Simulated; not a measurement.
# In2SbAs under changes of volume

One of the cells (33.024 Å³/atom); the others are scaled copies at fixed shape and fractional positions:

```xyz
4
Lattice="2.2698 1.3105 7.4014 -2.2698 1.3105 7.4014 0.0000 -2.6210 7.4014" Properties=species:S:1:pos:R:3 pbc="T T T"
Sb    0.0000    0.0000   13.8707
In    0.0000    0.0000   10.9940
In    0.0000    0.0000    0.1090
As    0.0000    0.0000    2.7814
```

The cell comes from a database or a generator and needn't be the stable form of this composition.

| Quantity | Value |
| --- | --- |
| Program | unnamed code |
| Functional | PBEsol |
| Potentials or basis | all-electron LAPW, scalar-relativistic |
| Cutoff | 268 eV (chosen from the basis error) |
| Basis error allowed | 0.001 eV/atom |
| k mesh | 7 × 7 × 7 |
| Occupations | fermi-dirac, width 0.05 eV |
| Spin | no spin polarisation |

```tsv
volume (Å³/atom)	energy over the lowest point (meV/atom)	pressure (GPa)	largest force (eV/Å)
31.043	0.13	0.6	0.077
31.703	0.00	-0.5	0.051
32.364	?	?	?
33.024	11.15	-2.2	0.027
33.685	21.57	-2.9	0.030
34.345	34.71	-3.5	0.041
35.006	50.27	-4.0	0.058
```

What does the run at 32.364 Å³/atom give?

Energy over the lowest point 3.83 meV/atom; pressure -1.4 GPa; largest force 0.028 eV/Å.

Worked out: A Birch-Murnaghan fit of order 3 (a polynomial in V^(-2/3)) to the other rows has its minimum at 31.39 Å³/atom with B0 = V·E''(V) = 48 GPa and B' = 4.9 at fixed shape and positions, which overstates the stiffness. It gives 3.83 meV/atom at 32.364 Å³/atom, against the run's 3.83, and -dE/dV = -1.4 GPa, against -1.4.

Energies are extrapolated to zero smearing.

Cost: 7 timed runs behind this (PBEsol single point; inputs of 4 atoms) needed 63 to 91 s of wall time each (median 78 s), on 2 threads of AMD EPYC 7R43 (Zen 3). Launch command: `dft run input.yaml --threads 2 --pin off --max-ram 8192MiB --backend cpu --events-out ev --progress --plain --runs-dir out`. The hosts were shared, and the program was a development build.
